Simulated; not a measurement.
# InBi (P4/nmm): equation of state

The task here is to estimate one member of a computed series from the others.

The COD entry's cell or inner coordinates are ideal or old and differ from later refinements, so a difference from it is no clean test against experiment.

Computed with an electronic-structure code (DFT r²SCAN, scalar-relativistic, plane waves, PAW, unless a step's input says otherwise).

1 further run of the same task is left out (it didn't finish). Runs told in other sessions of the task aren't counted.

### The system as given

The structure is tetragonal, space group P4/nmm (No. 129). Conventional cell: a = 4.849 Å, b = 4.849 Å, c = 5.383 Å, α = 90.00°, β = 90.00°, γ = 90.00°. Around In (site symmetry -4m2) lie 4 Bi at 3.08 Å and 4 In at 3.43 Å. Around Bi (site symmetry 4mm) lie 4 In at 3.08 Å.

Coordinates:

```
In Bi
1.0
     4.84870    0.00000    0.00000
     0.00000    4.84870    0.00000
     0.00000    0.00000    5.38280
In Bi
2 2
Direct
  0.00000 0.00000 0.00000
  0.50000 0.50000 0.00000
  0.00000 0.50000 0.35386
  0.50000 0.00000 0.64614
```

This cell comes from an earlier session at r²SCAN: 31.637 Å³/atom at 0.00 GPa, on a 8×8×8 mesh.

Volume factors to run: 0.980, 1.020, 0.960, 1.040, 1.070.

Set-up of the first run:

Input file input.yaml:

```yaml
crystal:
  lattice:
    - [4.8161579829, 0.0, 0.0]
    - [0.0, 4.8161579829, 0.0]
    - [0.0, 0.0, 5.3466776359]
  atoms:
    - { symbol: In, position: [0.0, 0.0, 0.0] }
    - { symbol: In, position: [0.5, 0.5, 0.0] }
    - { symbol: Bi, position: [0.0, 0.5, 0.3538553853] }
    - { symbol: Bi, position: [0.5, 0.0, 0.6461446147] }
basis:
  ecutwfc: 500
  ecutrho_ratio: 4
kpoints:
  mp_grid: { grid: [8, 8, 8] }
hamiltonian:
  xc: r2scan
scf:
  occupations: { method: gaussian, width: 0.05 }
output:
  forces: true
  stress: true
  eigenvalues: true
relax:
  f_tol: 0.01
  max_steps: 40
  cell: { stress_tol: 0.1, fix: [volume] }
```

On the command line:

```bash
$ dft run input.yaml --threads 4 --pin off --max-ram 7168MiB --backend cpu --events-out ev --progress --plain --runs-dir out
```

Among the steps run: At 0.980 of the relaxed volume; At 1.020 of the relaxed volume; At 0.960 of the relaxed volume; Scaling the volume by 1.040; At 1.070 of the relaxed volume.

One table of the session follows, with a row left open; its other results are not shown here.

It belongs to the step «Energy and pressure against volume». 

```
volume (Å³/atom)  energy (meV/atom)  pressure (GPa)
          30.372               4.36            1.20
          31.005               1.07            0.54
          31.637               0.00            0.00
          32.270               0.76           -0.45
          32.903                  ?               ?
          33.852               9.50           -1.22
```

Estimate the missing values for volume (Å³/atom) = 32.903.

Worked estimate for «energy (meV/atom)». A straight line through the neighbours (32.270, 0.76) and (33.852, 9.50) gives 0.76 + (9.50 − 0.76) × (32.903 − 32.270) / (33.852 − 32.270) = 4.26; a parabola fitted to 3 rows on both sides gives 3.08.

The run gave: energy (meV/atom): 3.29; pressure (GPa): -0.89. In «energy (meV/atom)» the line misses by +0.97 and the parabola by -0.21.

Wall time of the runs with 4 atoms in the input, where recorded: r2SCAN fixed-volume relaxation (5 runs), 15 to 21 s each; r2SCAN single point, 18 s. They ran on 4 threads of AMD EPYC 9R45 (Zen 5). This isn't a like-for-like benchmark. The hosts were shared with other jobs. The program was a development build.
